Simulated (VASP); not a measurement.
Crystal: TmAu.

```
Tm Au
1.0
     3.51600    0.00000    0.00000
     0.00000    3.51600    0.00000
     0.00000    0.00000    3.51600
Tm Au
1 1
Direct
  0.50000 0.50000 0.50000
  0.00000 0.00000 0.00000
```

Base run:

| Quantity | Value |
| --- | --- |
| Program | VASP 6.6.1 |
| Functional | LDA |
| Potentials or basis | VASP PAW PBE potentials, release 64 (Tm, Au) |
| Cutoff | 520 eV |
| k mesh | 9 × 9 × 9 |
| Occupations | fermi-dirac, width 0.05 eV |
| Spin | collinear spin, typed start |
| Starting moments | [2.0, 0.0] μB |

Its results: band gap on the k mesh none (metal or under the smearing width); pressure -2.5 GPa; net moment 1.29 μB per cell; site moments Tm +1.28; Au -0.00 μB.

The run is repeated on the same cell with these changes: further incar settings from ALGO = Normal; EDIFF = 1e-06; NBANDS = 28 to ALGO = Normal; EDIFF = 1e-07; NBANDS = 28; hubbard terms from none to Tm f U = 4.5 eV. What comes out?

Band gap on the k mesh none (metal or under the smearing width); pressure -1.5 GPa; net moment -1.38 μB per cell; site moments Tm -1.38; Au +0.01 μB.

Caveats: the magnetic or orbital state may not be the lowest; the PAW data sets were made with another functional, which shifts forces and pressure a little; without U or exact exchange the f levels are misplaced, which can close gaps and shift moments and volumes (some runs).

Wall-clock times with 2 atoms in the input: LDA single point, 63 s; LDA+U single point, 1.7 min. They ran on one MPI rank of Intel Xeon 6975P-C (Granite Rapids). Launch command: `mpirun -np 1 vasp_std > vasp.out`. This isn't a like-for-like benchmark. The hosts were shared with other jobs, which can slow a run.
